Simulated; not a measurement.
Start of a relaxation, 1 CO a cell, inverted, over a hollow Sb-Ga-Sb site (GaSb, F-43m (No. 216), (1 1 0) face):

```yaml
crystal:
  lattice:
    - [8.66808, 0.00000, 0.00000]
    - [0.00000, 6.12926, 0.00000]
    - [0.00000, 0.00000, 25.65106]
  atoms:
    - { symbol: Ga, position: [0.25000, 0.50000, 0.31188] }
    - { symbol: Ga, position: [0.75000, 0.50000, 0.31188] }
    - { symbol: Sb, position: [0.50000, 0.25000, 0.31188] }
    - { symbol: Sb, position: [0.00000, 0.25000, 0.31188] }
    - { symbol: Ga, position: [0.50000, 0.00000, 0.39636] }
    - { symbol: Ga, position: [0.00000, 0.00000, 0.39636] }
    - { symbol: Sb, position: [0.75000, 0.75000, 0.39636] }
    - { symbol: Sb, position: [0.25000, 0.75000, 0.39636] }
    - { symbol: Ga, position: [0.75000, 0.50812, 0.48634] }
    - { symbol: Ga, position: [0.25000, 0.50812, 0.48634] }
    - { symbol: Sb, position: [0.00000, 0.25764, 0.48065] }
    - { symbol: Sb, position: [0.50000, 0.25764, 0.48065] }
    - { symbol: Ga, position: [0.00000, 0.94064, 0.54961] }
    - { symbol: Ga, position: [0.50000, 0.94064, 0.54961] }
    - { symbol: Sb, position: [0.25000, 0.72275, 0.57752] }
    - { symbol: Sb, position: [0.75000, 0.72275, 0.57752] }
    - { symbol: C, position: [0.00000, 0.46204, 0.62470] }
    - { symbol: O, position: [0.00000, 0.46204, 0.57986] }
```

Theory: DFT PBE+D3(BJ), scalar-relativistic, plane waves, PAW. Cutoff 420 eV; k points 2×3×1 on the computed 18-atom cell (Γ-centred); Gaussian smearing, width 0.10 eV; no spin polarisation. The cell repeats along c with a dipole correction in the vacuum.

Atoms 1, 2, 3, 4, 5, 6, 7, 8 (counted from 1) are held. The cell is fixed. Force threshold 0.04 eV/Å.

| step | E − E_final (eV) | largest force (eV/Å) |
| --- | --- | --- |
| 1 | 1.515 | 1.322 |
| 2 | 0.989 | 1.623 |
| 3 | 0.737 | 0.646 |
| 4 | 0.545 | 0.839 |
| 5 | 0.416 | 1.778 |
| 6 | 0.300 | 1.273 |
| 7 | 0.211 | 0.989 |
| 8 | 0.147 | 1.333 |
| 9 | 0.091 | 0.677 |
| 10 | 0.056 | 0.374 |
| 11 | 0.025 | 0.098 |
| 12 | 0.020 | 0.781 |
| 13 | 0.006 | 0.169 |
| 14 | 0.003 | 0.176 |
| 15 | 0.028 | 2.181 |
| 16 | 0.002 | 0.113 |
| 17 | 0.001 | 0.085 |
| 18 | 0.000 | 0.162 |
| 19 | 0.000 | 0.183 |
| 20 | 0.000 | 0.162 |
| 21 | 0.000 | 0.197 |
| 22 | 0.000 | 0.003 |

Question: What is the final structure?

Answer:
```
CELL_PARAMETERS angstrom
8.66808 0.00000 0.00000
0.00000 6.12926 0.00000
0.00000 0.00000 25.65106
ATOMIC_POSITIONS crystal
Ga 0.25000 0.50000 0.31188
Ga 0.75000 0.50000 0.31188
Sb 0.50000 0.25000 0.31188
Sb 0.00000 0.25000 0.31188
Ga 0.50000 0.00000 0.39636
Ga 0.00000 0.00000 0.39636
Sb 0.75000 0.75000 0.39636
Sb 0.25000 0.75000 0.39636
Ga 0.75026 0.50851 0.48643
Ga 0.24974 0.50851 0.48643
Sb 0.00000 0.25758 0.48053
Sb 0.50000 0.25914 0.48030
Ga 0.00000 0.94049 0.54956
Ga 0.50000 0.94187 0.54884
Sb 0.25073 0.72468 0.57736
Sb 0.74927 0.72468 0.57736
C 0.00000 0.42553 0.65720
O 0.00000 0.24289 0.64875
```

The end is the local minimum or symmetric point that this start leads to. The slab is only 6.5 Å thick, so the energy isn't converged with thickness.

Cost: 1 run of about 35 core-minutes, on Arm Neoverse V1 (shared hosts).